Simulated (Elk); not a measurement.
## KCl in Elk: the effect of functional

KCl:

```
K Cl
1.0
     3.83920    0.00000    0.00000
     0.00000    3.83920    0.00000
     0.00000    0.00000    3.83920
K Cl
1 1
Direct
  0.00000 0.00000 0.00000
  0.50000 0.50000 0.50000
```

Measurements of this composition are mostly on another form, of space group No. 225.

Alike in all runs:

```yaml
Program: Elk 11.2.3 (patched build)
Task: band structure
Potentials_or_basis: APW+lo
rgkmax: 8
k_mesh: 7 × 7 × 7
Occupations: fermi-dirac, width 0.05 eV
Spin: no spin polarisation
```

| functional | gap on the mesh (eV) |
| --- | --- |
| PBEsol | 4.66 |
| LDA | 4.39 |
| TB-mBJ | ? |

Q: What does the run with functional TB-mBJ give?

A: gap on the mesh 7.71 eV.

Caveats: this is a model potential without an energy functional, so only levels have meaning (some runs).

Wall-clock times with 2 atoms in the input: LDA band structure, 6 s; PBEsol band structure, 6.7 s; TB-mBJ band structure, 18 s. They ran on 4 threads of AMD EPYC 7R43 (Zen 3). Each time covers all that its run computed. The hosts were shared with other jobs.
